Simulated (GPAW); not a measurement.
# GaP (P6_3mc) in GPAW: further runs

Aim: see how the results for GaP move with the level of theory and the settings. Levels: mBEEF, LDA. Tasks: band structure.

Everything below comes from runs of GPAW 26.7.0. Logs are shortened: lines on timing, memory, paths and dates and some standing lists are left out, and cuts for length are marked. The log counts tension as positive stress, the text compression.

## Step 1: Starting point

It takes space group P6_3mc (No. 186, hexagonal). The conventional cell has a = 3.842 Å, b = 3.842 Å, c = 6.333 Å, α = 90.00°, β = 90.00°, γ = 120.00°. Ga (site symmetry 3m) has 4 P at 2.36 to 2.37 Å as nearest neighbours. P (site symmetry 3m) has 4 Ga at 2.36 to 2.37 Å as nearest neighbours.

Measurements of this composition are mostly on another form, of space group No. 216.

## Step 2: Band structure, mBEEF, spin-orbit coupling, no magnetisation

Contents of run.py:

```python
import numpy as np
from ase import Atoms
from ase.dft.bandgap import bandgap
from ase.io import write
from ase.units import GPa
from gpaw import GPAW, PW
from gpaw.spinorbit import soc_eigenstates

atoms = Atoms(['Ga', 'Ga', 'P', 'P'],
              cell=[[3.8417188846, 0.0, 0.0],
                    [-1.9208594423, 3.3270261483, 0.0],
                    [0.0, 0.0, 6.33293273]],
              scaled_positions=[[0.3333333333, 0.6666666667, 0.00005449],
                                [0.6666666667, 0.3333333333, 0.50005449],
                                [0.3333333333, 0.6666666667, 0.37394551],
                                [0.6666666667, 0.3333333333, 0.87394551]],
              pbc=True)

calc = GPAW(mode=PW(600),
            xc='mBEEF',
            kpts={'size': (6, 6, 3), 'gamma': True},
            occupations={'name': 'fermi-dirac', 'width': 0.05},
            nbands=18,
            convergence={'density': 1e-05, 'energy': 1e-05},
            maxiter=150,
            txt='gpaw.txt')
atoms.calc = calc
energy = atoms.get_potential_energy()
forces = atoms.get_forces()
stress = atoms.get_stress()
calc.write('gs.gpw')
write('result.traj', atoms)
print(f'Energy: {energy:.6f} eV')
print('Forces (eV/A):')
print(forces.round(4))
print('Stress (GPa):', (stress / GPa).round(3))
print('Fermi level:', round(calc.get_fermi_level(), 4), 'eV')
print(f'Gap: {bandgap(calc)[0]:.4f} eV, direct: {bandgap(calc, direct=True)[0]:.4f} eV')

path = atoms.cell.bandpath('GMKGALHA,LM,KH', npoints=100, eps=1e-4)
bs_calc = calc.fixed_density(kpts=path, symmetry='off', nbands=33,
                             convergence={'bands': 'CBM+6.0', 'eigenstates': 1e-6}, txt='bands.txt')
bs = bs_calc.band_structure()
bs.write('bs.json')
print(f'Gap on the path: {bandgap(bs_calc)[0]:.4f} eV')

soc = soc_eigenstates(bs_calc, theta=0, phi=0, ignore_xc_potential=True)
np.savetxt('soc_bands.dat', soc.eigenvalues(), fmt='%.4f')
mesh = soc_eigenstates('gs.gpw', theta=0, phi=0, ignore_xc_potential=True)
np.savetxt('soc_mesh.dat', mesh.eigenvalues(), fmt='%.4f')
print('Fermi level with spin-orbit coupling:', round(mesh.fermi_level, 4), 'eV')
```

Potentials or basis: GPAW PAW data sets (gpaw-data 1.2.1), pw.

On the command line:

```console
$ OMP_NUM_THREADS=1 python run.py
```

gpaw.txt:

```text
__  _  _
 | _ |_)|_||  |
 |__||  | ||/\| - 26.7.0

Input parameters:
  mode=PW(ecut=600.0),
  convergence={'density': 1e-05, 'energy': 1e-05},
  kpts=MonkhorstPack(size=(6, 6, 3), gamma=True),
  maxiter=150,
  nbands=18,
  occupations=Occupations(name='fermi-dirac', width=0.05),
  xc=XC(name='mBEEF')

Diagonalizing LCAO Hamiltonian
Converting LCAO to pw mode

            P

            Ga
        P

        Ga

Atoms  # Å, Bohr magnetons
|   | symbol |         x |        y |        z |    initial magnetic moments |
|---|--------|-----------|----------|----------|-----------------------------|
| 0 |     Ga | -0.000000 | 2.218017 | 0.000345 | ( 0.0000,  0.0000,  0.0000) |
| 1 |     Ga |  1.920859 | 1.109009 | 3.166811 | ( 0.0000,  0.0000,  0.0000) |
| 2 |      P | -0.000000 | 2.218017 | 2.368172 | ( 0.0000,  0.0000,  0.0000) |
| 3 |      P |  1.920859 | 1.109009 | 5.534638 | ( 0.0000,  0.0000,  0.0000) |

Unit cell  # Å
| periodic |         x |        y |        z |  lengths |     angles |
|----------|-----------|----------|----------|----------|------------|
|      yes |  3.841719 | 0.000000 | 0.000000 | 3.841719 |  90.000000 |
|      yes | -1.920859 | 3.327026 | 0.000000 | 3.841719 |  90.000000 |
|      yes |  0.000000 | 0.000000 | 6.332933 | 6.332933 | 120.000000 |

Number of symmetries: 6
Symmetry operations  # r_c * U_cc + t_c -> r_c
|   | kind |            matrix            |
|---|------|------------------------------|
| 0 |  σ   |  1, 1, 0,  0,-1, 0,  0, 0, 1 |
| 1 |  E   |  1, 0, 0,  0, 1, 0,  0, 0, 1 |
| 2 |  C3  |  0, 1, 0, -1,-1, 0,  0, 0, 1 |
| 3 |  σ   |  0,-1, 0, -1, 0, 0,  0, 0, 1 |
| 4 |  σ   | -1, 0, 0,  1, 1, 0,  0, 0, 1 |
| 5 |  C3  | -1,-1, 0,  1, 0, 0,  0, 0, 1 |

BZ-sampling:
  Number of BZ points: 108
  Number of IBZ points: 17

  Monkhorst-Pack size: [6, 6, 3]
  Monkhorst-Pack shift: [0.08333333333333333, 0.08333333333333333, 0.0]

K-points  # in reciprocal-cell coordinates
|     |                                coordinates |     weight |
|-----|--------------------------------------------|------------|
|   0 | (  0.00000000,   0.00000000,   0.00000000) | 0.00925926 |
|   1 | (  0.00000000,   0.00000000,   0.33333333) | 0.01851852 |
|   2 | (  0.16666667,   0.00000000,  -0.33333333) | 0.05555556 |
|   3 | (  0.16666667,   0.00000000,   0.00000000) | 0.05555556 |
|   4 | (  0.16666667,   0.00000000,   0.33333333) | 0.05555556 |
|   5 | (  0.33333333,  -0.16666667,   0.00000000) | 0.05555556 |
|   6 | (  0.33333333,  -0.16666667,   0.33333333) | 0.11111111 |
|   7 | (  0.33333333,   0.00000000,  -0.33333333) | 0.05555556 |
|   8 | (  0.33333333,   0.00000000,   0.00000000) | 0.05555556 |
|   9 | (  0.33333333,   0.00000000,   0.33333333) | 0.05555556 |
| ... |                                            |            |
|  16 | (  0.50000000,   0.50000000,   0.33333333) | 0.05555556 |

Plane wave coefficients: 2743
Cutoff: 600.0 eV

Spin-components: 1 (collinear spins)
Bands:           18
Projectors:      20
Spin-degeneracy: 2
Datatype:        complex128

Parallelization:
  kpt:    1
  domain: 1
  band:   1

Density:
  Valence electrons: 16.0
  Components: 1
  Grid points: [24 24 36]
  Charge: 0.0  # |e|

Potential:
  Grid points: [24 24 36]

species:
  Ga:
    name:    Gallium
    Z:       31.0
    valence: 3
    core:    28
    charge:  0.0  # [|e|]
    compensation charges:
      type: gauss
      rc: 0.37  # [Å]
      lmax: 2
    cutoffs:
      filter: 2.06  # [Å]
      core: 4.17  # [Å]
    projectors
    | kind |    occ | energy [eV] | rcut [Å] |
    |------|--------|-------------|----------|
    |   4s |  2.000 |      -8.945 |    1.164 |
    |   4p |  1.000 |      -2.580 |    1.164 |
    |    s |        |      18.266 |    1.164 |
    |    p |        |      24.631 |    1.164 |
    |    d |        |       0.000 |    1.164 |

    Using partial waves for Ga as LCAO basis

  P:
    name:    Phosphorus
    Z:       15.0
    valence: 5
    core:    10
    charge:  0.0  # [|e|]
    compensation charges:
      type: gauss
      rc: 0.30  # [Å]
      lmax: 2
    cutoffs:
      filter: 1.69  # [Å]
      core: 1.81  # [Å]
    projectors
    | kind |    occ | energy [eV] | rcut [Å] |
    |------|--------|-------------|----------|
    |   3s |  2.000 |     -13.968 |    0.953 |
    |   3p |  3.000 |      -5.506 |    0.953 |
    |    s |        |      13.244 |    0.953 |
    |    p |        |      21.705 |    0.953 |
    |    d |        |       0.000 |    0.953 |

    Using partial waves for P as LCAO basis

Reference energy: -124375.170375  # eV

eigensolver:
  PPCG
  Converge bands: occupied
  niter=2

density mixing:
  MSR1-Mixer
  Pratt-step length: 0.05
  Maximum mixing coefficient: 0.75
  Old densities: 10
  SVD Regularization: 0.005
  Good broyden scale: 1.0
  Trust region scale: 1.0
  Backstep threshold: 4.0
  History deletion threshold: 6.0
  Fourier metric: weight=20.0, sigma=0.015

occupation numbers:
  Fermi-Dirac:
    width: 0.0500  # eV

poisson solver:
  ecut: 4800.0  # eV

xc functional:
  name: mBEEF with 2 nearest neighbor stencil

convergence criteria:
- Maximum integral of absolute [dens]ity change: 1e-05 electrons / valence electron
- Maximum [total energy] change in last 3 cyles: 1e-05 eV / valence electron
- Maximum integral of absolute [eigenst]ate change: 4e-08 eV^2 / valence electron
maximum number of iterations: 150

SCF iterations
|iter     | |      energy | eigst |  dens |
|---------|-|-------------|-------|-------|
|iter:   1| | -198.486136 | -0.30 |       |
|iter:   2| | -191.009986 | -1.28 | -0.87 |
|iter:   3| |-882057.060747 | +5.43 | -0.86 |
|iter:   4| | -186.040698 | +2.21 | +2.00 |
|iter:   5| | -191.522200 | +0.59 | -0.54 |
|iter:   6| | -191.176651 | -1.19 | -1.58 |
|iter:   7| | -191.183980 | -2.67 | -1.62 |
|iter:   8| | -191.180922 | -3.63 | -1.95 |
|iter:   9| | -191.181693 | -4.20 | -2.27 |
|iter:  10| | -191.182002 | -4.34 | -2.57 |
|iter:  11| | -191.182064 | -5.60 | -3.40 |
|iter:  12| | -191.182076c| -6.15 | -3.51 |
|iter:  13| | -191.182078c| -6.70 | -3.63 |
|iter:  14| | -191.182077c| -7.27 | -3.81 |
|iter:  15| | -191.182077c| -7.96c| -4.33 |
|iter:  16| | -191.182077c| -7.75c| -5.06c|

Converged in 16 steps
Energy contributions relative to reference atoms: (reference = -124375.170375)

Energy contributions:
  Kinetic:          49.791691
  Coulomb:         -42.690397
  Zero:             -0.042724
  External:          0.000000
  Xc:             -198.240647
  Entropy:          -0.000000
  Spinorbit:         0.000000
  ----------------------------
  Free energy:    -191.182077
  Extrapolated:   -191.182077

dipole moment: (-0.000027, -0.000046, -12.769435)  # |e|*Ang

Fermi level: 5.516
Eigenvalues  # (at kpt = [0.000, 0.000, 0.000])
| band index |      eig [eV] | occ [0-2] |
|------------|---------------|-----------|
|          0 |        -8.491 |     2.000 |
|          1 |        -6.558 |     2.000 |
|          2 |        -2.272 |     2.000 |
|          3 |         3.251 |     2.000 |
|          4 |         3.251 |     2.000 |
|          5 |         4.339 |     2.000 |
|          6 |         4.522 |     2.000 |
|          7 |         4.522 |     2.000 |
|          8 |         6.452 |     0.000 |
|          9 |         7.034 |     0.000 |
|         10 |         8.618 |     0.000 |
|         11 |         8.618 |     0.000 |
|         12 |         9.030 |     0.000 |
|         13 |        10.534 |     0.000 |
|         14 |        10.535 |     0.000 |
|         15 |        12.937 |     0.000 |
|        ... |               |           |
|         17 |        14.001 |     0.000 |

Gap: 1.930 eV
Transition (v -> c):
  (s=0, k=0, n=7, [0.00, 0.00, 0.00]) -> (s=0, k=0, n=8, [0.00, 0.00, 0.00])
No difference between direct/indirect transitions

Forces  # eV/Ang
|        x |       y |        z |
|----------|---------|----------|
|  0.00000 | 0.00000 |  0.00423 |  # Ga   0
| -0.00000 | 0.00000 |  0.00423 |  # Ga   1
|  0.00000 | 0.00000 | -0.00368 |  # P    2
| -0.00000 | 0.00000 | -0.00367 |  # P    3

Stress tensor  # eV/Ang^3
|         x |         y |         z |
|-----------|-----------|-----------|
| -0.011334 | -0.000000 |  0.000000 |
| -0.000000 | -0.011334 |  0.000000 |
|  0.000000 |  0.000000 | -0.010442 |

# Writing to gs.gpw (mode='')
```

Run time: 5.1 min. Hardware: 1 thread of Arm Neoverse V1, shared host; peak memory 0.5 GiB.

Results:

```
Free energy             : -191.1821 eV
Pressure                : 1.8 GPa
Largest force           : 0.004 eV/Å
Band gap on the k mesh  : 1.90 eV, direct
Band gap along the path : 1.90 eV, direct
```

Forces in eV/Å, atoms in the order of the input:
```
Ga   0.000  0.000  0.004
Ga   0.000  0.000  0.004
P    0.000  0.000 -0.004
P    0.000  0.000 -0.004
```

Stress tensor (GPa, compression positive):
```
1.82 0.00 0.00
0.00 1.82 0.00
0.00 0.00 1.67
```

Levels at the corners of the path, in eV from the valence-band top:
| point | band 13 | band 14 | band 15 | band 16 | band 17 | band 18 | band 19 | band 20 |
| --- | --- | --- | --- | --- | --- | --- | --- | --- |
| Γ | -0.05 | -0.05 | 0.00 | 0.00 | 1.90 | 1.90 | 2.48 | 2.48 |
| M | -2.45 | -2.45 | -1.26 | -1.26 | 2.05 | 2.05 | 3.41 | 3.41 |
| K | -3.14 | -3.13 | -2.90 | -2.90 | 2.79 | 2.79 | 5.47 | 5.51 |
| Γ | -0.05 | -0.05 | 0.00 | 0.00 | 1.90 | 1.90 | 2.48 | 2.48 |
| A | -0.71 | -0.71 | -0.71 | -0.71 | 2.69 | 2.69 | 2.69 | 2.69 |
| L | -2.15 | -2.15 | -2.15 | -2.15 | 2.22 | 2.22 | 2.22 | 2.22 |
| H | -1.81 | -1.81 | -1.79 | -1.79 | 2.97 | 2.97 | 2.98 | 2.98 |
| A | -0.71 | -0.71 | -0.71 | -0.71 | 2.69 | 2.69 | 2.69 | 2.69 |
| L | -2.15 | -2.15 | -2.15 | -2.15 | 2.22 | 2.22 | 2.22 | 2.22 |
| M | -2.45 | -2.45 | -1.26 | -1.26 | 2.05 | 2.05 | 3.41 | 3.41 |
| K | -3.14 | -3.13 | -2.90 | -2.90 | 2.79 | 2.79 | 5.47 | 5.51 |
| H | -1.81 | -1.81 | -1.79 | -1.79 | 2.97 | 2.97 | 2.98 | 2.98 |

Caveat: spin-orbit coupling was added after a scalar SCF, so levels and gaps hold it while energy, forces, pressure and moments don't; this program's spin-orbit splittings come out too wide for heavy elements; the PAW data sets were made with another functional, which shifts forces and pressure a little.

## Step 3: Band structure, LDA

Changes to run.py since step 2:

```diff
@@ -1,2 +1 @@
-import numpy as np
 from ase import Atoms
@@ -5,4 +4,5 @@
 from ase.units import GPa
-from gpaw import GPAW, PW
-from gpaw.spinorbit import soc_eigenstates
+from gpaw import GPAW, PW, setup_paths
+
+setup_paths.insert(0, '.')
 
@@ -19,3 +19,3 @@
 calc = GPAW(mode=PW(600),
-            xc='mBEEF',
+            xc='LDA',
             kpts={'size': (6, 6, 3), 'gamma': True},
@@ -39,3 +39,3 @@
 
-path = atoms.cell.bandpath('GMKGALHA,LM,KH', npoints=100, eps=1e-4)
+path = atoms.cell.bandpath('GMKGALHA,LM,KH', npoints=80, eps=1e-4)
 bs_calc = calc.fixed_density(kpts=path, symmetry='off', nbands=33,
@@ -45,7 +45 @@
 print(f'Gap on the path: {bandgap(bs_calc)[0]:.4f} eV')
-
-soc = soc_eigenstates(bs_calc, theta=0, phi=0, ignore_xc_potential=True)
-np.savetxt('soc_bands.dat', soc.eigenvalues(), fmt='%.4f')
-mesh = soc_eigenstates('gs.gpw', theta=0, phi=0, ignore_xc_potential=True)
-np.savetxt('soc_mesh.dat', mesh.eigenvalues(), fmt='%.4f')
-print('Fermi level with spin-orbit coupling:', round(mesh.fermi_level, 4), 'eV')
```

Potentials or basis: PAW data sets generated in the run's folder for this functional, pw.

On the command line:

```console
$ gpaw-setup -f LDA Ga P
$ OMP_NUM_THREADS=1 python run.py
```

It took 80 s on 1 thread of Arm Neoverse V1, shared host; peak memory 0.36 GiB.

The run converged. Its results:

```
Free energy             : -20.6680 eV
Pressure                : -0.8 GPa
Largest force           : 0.003 eV/Å
Band gap on the k mesh  : 1.24 eV, direct
Band gap along the path : 1.24 eV, direct
```

Forces in eV/Å, atoms in the order of the input:
```
Ga   0.000  0.000  0.003
Ga   0.000  0.000  0.003
P    0.000  0.000 -0.003
P    0.000  0.000 -0.003
```

Stress tensor (GPa, compression positive):
```
-0.74  0.00  0.00
 0.00 -0.74  0.00
 0.00  0.00 -0.83
```

Levels at the corners of the path, in eV from the valence-band top:
| point | band 5 | band 6 | band 7 | band 8 | band 9 | band 10 | band 11 | band 12 |
| --- | --- | --- | --- | --- | --- | --- | --- | --- |
| Γ | -1.25 | -0.19 | 0.00 | 0.00 | 1.24 | 1.70 | 3.58 | 3.58 |
| M | -4.24 | -2.76 | -2.53 | -1.22 | 1.39 | 2.77 | 3.71 | 4.57 |
| K | -4.74 | -3.17 | -3.17 | -2.92 | 2.07 | 4.94 | 4.94 | 6.69 |
| Γ | -1.25 | -0.19 | 0.00 | 0.00 | 1.24 | 1.70 | 3.58 | 3.58 |
| A | -0.71 | -0.71 | -0.71 | -0.71 | 2.03 | 2.03 | 4.36 | 4.36 |
| L | -2.20 | -2.20 | -2.12 | -2.12 | 1.56 | 1.56 | 2.94 | 2.94 |
| H | -4.02 | -4.02 | -1.75 | -1.75 | 2.38 | 2.38 | 4.70 | 4.70 |
| A | -0.71 | -0.71 | -0.71 | -0.71 | 2.03 | 2.03 | 4.36 | 4.36 |
| L | -2.20 | -2.20 | -2.12 | -2.12 | 1.56 | 1.56 | 2.94 | 2.94 |
| M | -4.24 | -2.76 | -2.53 | -1.22 | 1.39 | 2.77 | 3.71 | 4.57 |
| K | -4.74 | -3.17 | -3.17 | -2.92 | 2.07 | 4.94 | 4.94 | 6.69 |
| H | -4.02 | -4.02 | -1.75 | -1.75 | 2.38 | 2.38 | 4.70 | 4.70 |
